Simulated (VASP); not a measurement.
# NiH (Fm-3m) in VASP: single point with PBEsol

Aim: the single point of NiH with PBEsol.

Everything below comes from runs of VASP 6.6.1. Logs are shortened: lines on timing, memory, paths and dates and some standing lists are left out, and cuts for length are marked.

## (1) Starting point

It takes space group Fm-3m (No. 225, cubic). The conventional cell has a = 3.677 Å, b = 3.677 Å, c = 3.677 Å, α = 90.00°, β = 90.00°, γ = 90.00°. Ni (site symmetry m-3m) is surrounded by 6 H at 1.84 Å. Around H (site symmetry m-3m) lie 6 Ni at 1.84 Å.

The cell comes from a database or a generator and needn't be the stable form of this composition.

## (2) Single point, PBEsol

File INCAR:

```
PREC = Accurate ; ENCUT = 520
EDIFF = 1E-6 ; ISMEAR = 0
SIGMA = 0.15 ; LREAL = F
LASPH = T ; NELM = 100
ALGO = Normal ; ISIF = 2
LWAVE = F ; LCHARG = F
GGA = PS ; NBANDS = 12
```

File KPOINTS:

```
Automatic mesh
0
Gamma
  22 22 22
```

File POSCAR:

```
NiH
1.0
    0.0000000000      1.8386712457      1.8386712457
    1.8386712457      0.0000000000      1.8386712457
    1.8386712457      1.8386712457      0.0000000000
Ni H
1 1
Direct
    0.0000000000      0.0000000000      0.0000000000
    0.5000000000      0.5000000000      0.5000000000
```

Potentials or basis: VASP PAW PBE potentials, release 64 (Ni, H).

Launch:

```
$ cat potpaw_PBE.64/Ni/POTCAR potpaw_PBE.64/H/POTCAR > POTCAR
$ mpirun -np 1 vasp_std > vasp.out
```

OUTCAR:

```text
PREC = Accurate
   ENCUT = 520
   EDIFF = 1E-6
   ISMEAR = 0
   LREAL = F
   LASPH = T
   NELM = 100
   ISIF = 2
   GGA = PS

 ion  position               nearest neighbor table
   1  0.000  0.000  0.000-   2 1.84   2 1.84   2 1.84   2 1.84   2 1.84   2 1.84
   2  0.500  0.500  0.500-   1 1.84   1 1.84   1 1.84   1 1.84   1 1.84   1 1.84

  LATTYP: Found a face centered cubic cell.
 ALAT       =     3.6773424914

  Lattice vectors:

 A1 = (   0.0000000000,   1.8386712457,   1.8386712457)
 A2 = (   1.8386712457,   0.0000000000,   1.8386712457)
 A3 = (   1.8386712457,   1.8386712457,   0.0000000000)

Analysis of symmetry for initial positions (statically):
=====================================================================
 Subroutine PRICEL returns:
 Original cell was already a primitive cell.

 Routine SETGRP: Setting up the symmetry group for a
 face centered cubic supercell.

 Subroutine GETGRP returns: Found 48 space group operations
 (whereof 48 operations were pure point group operations)
 out of a pool of 48 trial point group operations.

The static configuration has the point symmetry O_h .

Analysis of symmetry for dynamics (positions and initial velocities):
=====================================================================
 Subroutine PRICEL returns:
 Original cell was already a primitive cell.

 Routine SETGRP: Setting up the symmetry group for a
 face centered cubic supercell.

 Subroutine GETGRP returns: Found 48 space group operations
 (whereof 48 operations were pure point group operations)
 out of a pool of 48 trial point group operations.

The dynamic configuration has the point symmetry O_h .

 Subroutine INISYM returns: Found 48 space group operations
 (whereof 48 operations are pure point group operations),
 and found     1 'primitive' translations

----------------------------------------------------------------------------------------

                                     Primitive cell

  volume of cell :      12.4320

  direct lattice vectors                    reciprocal lattice vectors
     0.000000000  1.838671246  1.838671246    -0.271935508  0.271935508  0.271935508
     1.838671246  0.000000000  1.838671246     0.271935508 -0.271935508  0.271935508
     1.838671246  1.838671246  0.000000000     0.271935508  0.271935508 -0.271935508

  length of vectors
     2.600273812  2.600273812  2.600273812     0.471006117  0.471006117  0.471006117

  position of ions in fractional coordinates (direct lattice)
     0.000000000  0.000000000  0.000000000
     0.500000000  0.500000000  0.500000000

  ion indices of the primitive-cell ions
   primitive index   ion index
                 1           1
                 2           2

----------------------------------------------------------------------------------------

 KPOINTS: Automatic mesh

Automatic generation of k-mesh.
 Grid dimensions read from file:
 generate k-points for:   22   22   22

 Generating k-lattice:

  Cartesian coordinates                     Fractional coordinates (reciprocal lattice)
    -0.012360705  0.012360705  0.012360705     0.045454545  0.000000000  0.000000000
     0.012360705 -0.012360705  0.012360705     0.000000000  0.045454545  0.000000000
     0.012360705  0.012360705 -0.012360705     0.000000000  0.000000000  0.045454545

  Length of vectors
     0.021409369  0.021409369  0.021409369

  Shift w.r.t. Gamma in fractional coordinates (k-lattice)
     0.000000000  0.000000000  0.000000000

 Subroutine IBZKPT returns following result:
 ===========================================

 Found    328 irreducible k-points:

 Following reciprocal coordinates:
            Coordinates               Weight
  0.000000  0.000000  0.000000      1.000000
  0.045455  0.000000  0.000000      8.000000
  0.090909  0.000000  0.000000      8.000000
  0.136364  0.000000  0.000000      8.000000
  0.181818  0.000000  0.000000      8.000000
  0.227273  0.000000  0.000000      8.000000
[... 16 lines left out ...]
  0.500000  0.045455  0.000000     24.000000
 -0.454545  0.045455  0.000000     24.000000
 [... further k-points ...]
   k-points           NKPTS =    328   k-points in BZ     NKDIM =    328   number of bands    NBANDS=     12
   number of dos      NEDOS =    301   number of ions     NIONS =      2
   total plane-waves  NPLWV =   8000
   dimension x,y,z NGX =    20 NGY =   20 NGZ =   20
   dimension x,y,z NGXF=    40 NGYF=   40 NGZF=   40
   ions per type =               1   1
   NGX,Y,Z   is equivalent  to a cutoff of  12.79, 12.79, 12.79 a.u.
   NGXF,Y,Z  is equivalent  to a cutoff of  25.57, 25.57, 25.57 a.u.
 SYSTEM =  unknown system
   PREC   = accura    normal or accurate (medium, high low for compatibility)
   ISTART =      0    job   : 0-new  1-cont  2-samecut
   ICHARG =      2    charge: 1-file 2-atom 10-const
   ISPIN  =      1    spin polarized calculation?
   LNONCOLLINEAR =      F non collinear calculations
   LSORBIT =      F    spin-orbit coupling
   LASPH  =      T    aspherical Exc in radial PAW
   ENCUT  =  520.0 eV  38.22 Ry    6.18 a.u.   4.83  4.83  4.83*2*pi/ulx,y,z
   NELM   =    100;   NELMIN=  2; NELMDL= -5     # of ELM steps
   EDIFF  = 0.1E-05   stopping-criterion for ELM
   LREAL  =      F    real-space projection
   EDIFFG = 0.1E-04   stopping-criterion for IOM
   NSW    =      0    number of steps for IOM
   IBRION =     -1    ionic relax: 0-MD 1-quasi-New 2-CG
   NFREE  =      0    steps in history (QN), initial steepest desc. (CG)
   ISIF   =      2    stress and relaxation
   ISYM   =      2    0-nonsym 1-usesym 2-fastsym
   POTIM  = 0.5000    time-step for ionic-motion
   TEBEG  =    0.0;   TEEND  =   0.0 temperature during run
   PSTRESS=    0.0 pullay stress
   NELECT =      11.0000    total number of electrons
   NUPDOWN=      -1.0000    fix difference up-down
   EMIN   =  10.00;   EMAX   =-10.00  energy-range for DOS
   EFERMI =   0.00;   METHOD = LEGACY
   ISMEAR =     0;   SIGMA  =   0.15  broadening in eV -4-tet -1-fermi 0-gaus
   EFERMI_NEDOS =   21; number of points for ismear=-14 and -15
   IALGO  =     38    algorithm
   IMIX   =      4    mixing-type and parameters
     AMIX     =   0.40;   BMIX     =  1.00
     AMIX_MAG =   1.60;   BMIX_MAG =  1.00
  volume/ion in A,a.u.               =       6.22        41.95
  Fermi-wavevector in a.u.,A,eV,Ry     =   1.571659  2.970005 33.607912  2.470112
  Thomas-Fermi vector in A             =   2.673210
   LORBIT       =      0    0 simple, 1 ext, 2 COOP (PROOUT), +10 PAW based schemes
   GGA     = PS    functional components
   LHFCALC =     F    Hartree Fock is set to
   AEXX    =    0.0000 exact exchange contribution
   IVDW    =     0    specifies the selected vdW correction
   LEPSILON=     F    determine dielectric tensor
   LRPA    =     F    only Hartree local field effects (RPA)
 non-spin polarized calculation
 Gauss-broadening in eV      SIGMA  =   0.15
  energy-cutoff  :      520.00
  volume of cell :       12.43
 maximum number of plane-waves:       344
   NGX =  9   NGY =  9   NGZ =  9

 number of electron      11.0000008 magnetization

 Free energy of the ion-electron system (eV)
  ---------------------------------------------------
  ext. energy  EPLUGINS =         0.00000000
  ---------------------------------------------------
  free energy    TOTEN  =        -9.69078146 eV

  energy without entropy =       -9.68216572  energy(sigma->0) =       -9.68647359

 E-fermi :   9.4071     XC(G=0): -13.4899

 val. band max:        9.4039512119   @ k =  -0.3182   0.1818   0.0000
 cond. band min:       9.4134023390   @ k =   0.5000   0.2273   0.0909
 fundamental gap:      0.0094511271
 Fermi energy:         9.4070630036

 k-point     1 :       0.0000    0.0000    0.0000
  band No.  band energies     occupation
      1      -3.1270      2.00000
      2       7.3151      2.00000
      3       7.3151      2.00000
      4       7.3151      2.00000
      5       8.1711      2.00000
      6       8.1711      2.00000
      7      24.5223      0.00000
      8      30.6455      0.00000
      9      30.7262      0.00000
     10      30.7262      0.00000
     11      30.7262      0.00000
     12      35.8413      0.00000

 k-point     2 :       0.0455    0.0000    0.0000
  band No.  band energies     occupation
      1      -3.0581      2.00000
      2       7.2921      2.00000
      3       7.3315      2.00000
      4       7.3315      2.00000
      5       8.1609      2.00000
      6       8.1609      2.00000
      7      24.1311      0.00000
      8      30.1321      0.00000
      9      30.6667      0.00000
     10      30.6667      0.00000
     11      30.9589      0.00000
     12      35.9849      0.00000

 k-point     3 :       0.0909    0.0000    0.0000
  band No.  band energies     occupation
      1      -2.8524      2.00000
      2       7.2239      2.00000
      3       7.3751      2.00000
      4       7.3751      2.00000
      5       8.1361      2.00000
      6       8.1361      2.00000
      7      23.1176      0.00000
      8      29.0178      0.00000
      9      30.5135      0.00000
     10      30.5135      0.00000
     11      31.6338      0.00000
     12      36.3514      0.00000
[... 286 lines left out ...]
 k-point    23 :       0.5000    0.0455    0.0000
  band No.  band energies     occupation
      1       2.8719      2.00000
      2       4.4956      2.00000
      3       7.0659      2.00000
      4       7.0951      2.00000
      5       8.9100      2.00000
      6       8.9314      1.99999
      7      13.2385      0.00000
      8      22.1689      0.00000
      9      29.2264      0.00000
     10      29.3787      0.00000
     11      32.3884      0.00000
     12      32.5968      0.00000

 k-point    24 :      -0.4545    0.0455    0.0000
  band No.  band energies     occupation
      1       2.7277      2.00000
      2       4.6123      2.00000
      3       7.0739      2.00000
      4       7.0947      2.00000
      5       8.8728      2.00000
      6       8.9488      1.99998
      7      13.3022      0.00000
      8      22.1944      0.00000
      9      28.9673      0.00000
     10      29.7598      0.00000
     11      32.1697      0.00000
     12      32.7742      0.00000

 [... further k-points ...]

------------------------ aborting loop because EDIFF is reached ----------------------------------------

  FORCE on cell =-STRESS in cart. coord.  units (eV):
  Direction    XX          YY          ZZ          XY          YZ          ZX
  --------------------------------------------------------------------------------------
  -------------------------------------------------------------------------------------
  Total       -0.0932908     -0.0932908     -0.0932908      0.0000000     -0.0000000      0.0000000
  in kB      -12.0228487    -12.0228487    -12.0228487      0.0000000     -0.0000000      0.0000000
  external PRESSURE =     -12.0228487 kB  Pullay stress =       0.0000000 kB

 VOLUME and BASIS-vectors are now :
 -----------------------------------------------------------------------------
  energy-cutoff  :      520.00
  volume of cell :       12.43
      direct lattice vectors                 reciprocal lattice vectors
     0.000000000  1.838671246  1.838671246    -0.271935508  0.271935508  0.271935508
     1.838671246  0.000000000  1.838671246     0.271935508 -0.271935508  0.271935508
     1.838671246  1.838671246  0.000000000     0.271935508  0.271935508 -0.271935508

 POSITION                                       TOTAL-FORCE (eV/Angst)
 -----------------------------------------------------------------------------------
      0.00000      0.00000      0.00000         0.000000      0.000000     -0.000000
      1.83867      1.83867      1.83867         0.000000      0.000000      0.000000
 -----------------------------------------------------------------------------------
    total drift:                                0.000000     -0.000000     -0.000000

  FREE ENERGIE OF THE ION-ELECTRON SYSTEM (eV)
  ---------------------------------------------------
  free  energy   TOTEN  =        -9.6907814627 eV

  energy  without entropy=       -9.6821657229  energy(sigma->0) =       -9.68647359
```

Run time: 43 s. Hardware: 1 thread of Intel Xeon Platinum 8259CL at 2.50GHz (Skylake/Cascade Lake), shared host; peak memory 0.17 GiB.

What came out:

```yaml
Free_energy: -9.6908 eV
Pressure: -1.2 GPa
Band_gap_on_the_k_mesh: none (metal or under the smearing width)
```

Caveat: the PAW data sets were made with another functional, which shifts forces and pressure a little. Spin polarisation is off, so any magnetic state and its effect on volume and gap are missing.
